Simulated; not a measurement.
**YZn: what symmetry allows forces and stress to be**

```yaml
crystal:
  lattice:
    - [0.00000, 2.71436, 2.71436]
    - [3.06992, -0.35556, 3.06992]
    - [2.71436, 2.71436, 0.00000]
  atoms:
    - { symbol: Y, position: [0.02436, 0.92693, 0.02436] }
    - { symbol: Zn, position: [0.47564, 0.57307, 0.47564] }
```

All numbers below come from DFT PBE, scalar-relativistic, plane waves, PAW.

Settings: cutoff 420 eV, Γ-centred mesh 12×12×12 on the computed 2-atom cell, Gaussian smearing of 0.10 eV; no spin polarisation.

This distorted cell has space group R3m, with 6 operations.

Without a calculation: in which directions can each atom feel a force?

A force must be left unchanged by every operation that keeps its atom in place, so it lies in the space that those operations leave fixed. Atoms that the group maps onto each other feel forces of one size.
```json
{"atom": "Y1", "site symmetry": "3m", "operations at the site": "6", "equivalent to atom": "1", "allowed force (Cartesian)": "along (-0.58, 0.58, -0.58)"}
{"atom": "Zn2", "site symmetry": "3m", "operations at the site": "6", "equivalent to atom": "2", "allowed force (Cartesian)": "along (-0.58, 0.58, -0.58)"}
```

That leaves 2 independent force components of 6, tied by 1 condition that the forces sum to zero, so 1 remains. A relaxation in this cell that keeps the symmetry moves the atoms in these directions alone.

And the stress tensor?

It must be invariant under the point group, which leaves 2 independent components: xx = yy, xx = zz, yy = zz, yz = xy. Further linear relations between components hold in this frame.

Do the computed values obey this?

Yes. Forces (eV/Å):
```
Y1   1.613 -1.613  1.613
Zn2 -1.613  1.613 -1.613
```

Stress (GPa, compression positive, xx yy zz yz xz xy): 10.57 10.57 10.57 2.09 -2.09 2.09. The program imposes the same operations on density, forces and stress, so this confirms the analysis and is no independent test of the calculation.

Time and hardware: the PBE single point behind this (2 atoms in its input) took 35 s (wall time) on one thread (processor not recorded). The command was `dft run input.yaml --threads 1 --pin off --max-ram 1331MiB --backend cpu --events-out ev --progress --plain --runs-dir out`. The program was a development build.
